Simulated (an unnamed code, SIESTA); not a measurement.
**One calculation of LaP, 3 ways**

```
La P
1.0
     0.00000    3.01250    3.01250
     3.01250    0.00000    3.01250
     3.01250    3.01250    0.00000
La P
1 1
Direct
  0.00000 0.00000 0.00000
  0.50000 0.50000 0.50000
```

Alike in all runs: task band structure; functional PBEsol; k mesh 8 × 8 × 8; occupations fermi-dirac, width 0.05 eV; no spin polarisation; no spin-orbit coupling. Pressure is positive in compression and, in plane waves, holds the error of the finite cutoff, which the unnamed code's Pulay term estimates and takes out.

```csv
program and potentials,plane-wave cutoff (eV),notes,pressure (GPa)
"SIESTA, files PseudoDojo sr-pbesol-0.4.1-standard, DZP (energy shift 0.003 Ry; two zetas on semicore shells)",-,atomic basis,-0.47
"unnamed code, PAW datasets made for the crystal",260,-,-1.68
"unnamed code, all-electron LAPW, scalar-relativistic",-,-,-1.68
```

The pressure spans -1.68 (unnamed code, all-electron LAPW, scalar-relativistic) to -0.47 GPa (SIESTA, files PseudoDojo sr-pbesol-0.4.1-standard, DZP (energy shift 0.003 Ry; two zetas on semicore shells)), with all-electron results at -1.68. Rows in atomic bases carry the error of their basis and grid, which can be large.

Differences between rows come from potentials, basis sets and numerical settings, since the functional is the same but for its coding. Runs on potential files found faulty are left out.

Wall time of the runs with 2 atoms in the input: PBEsol band structure in the unnamed code (2 runs), 4.5 to 5.9 s each on 2 threads. They ran on various processors. The times give a sense of scale. The hosts were shared with other jobs. The unnamed code was a development build.
